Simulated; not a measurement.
# AgCl: a faulty run and its cure

Someone meant to compute AgCl with PBE, plane waves and PAW and wrote this input.

```yaml
crystal:
  lattice:
    - [3.433973, 0.0, 0.0]
    - [0.0, 3.433973, 0.0]
    - [0.0, 0.0, 3.433973]
  atoms:
    - { symbol: Ag, position: [0.0, 0.0, 0.0], spin: 2.0 }
    - { symbol: Cl, position: [0.5, 0.5, 0.5] }
basis:
  ecutwfc: 420
kpoints:
  mp_grid: { grid: [10, 10, 10] }
hamiltonian:
  xc: pbe
scf:
  occupations: { method: gaussian, width: 0.02 }
output:
  forces: true
  stress: true
  eigenvalues: true
  populations: true
magnetization:
  spin_polarized: false
```

From the log:

```text
Error: inconsistent input (magnetization.spin_polarized): false but per-atom `spin:`, `per_species`, `initial_magnetization`, `magnetic_field`, or `spin_locking` is set
```

Problem. What is wrong, and how is it cured?

Solution. The fault is starting moments without spin polarisation. Moments need two spin channels. The cure is the moments removed, as this run is meant to be without spin (a magnetic crystal would need spin polarisation switched on instead).

The change to the input:

```diff
 crystal:
   atoms:
-    - { symbol: Ag, position: [0.0, 0.0, 0.0], spin: 2.0 }
+    - { symbol: Ag, position: [0.0, 0.0, 0.0] }
-magnetization:
-  spin_polarized: false
```

Result of the mended run: a pressure of -0.13 GPa, a gap on the mesh of 0.57 eV.

This CsCl-type form isn't the usual stable structure of the compound.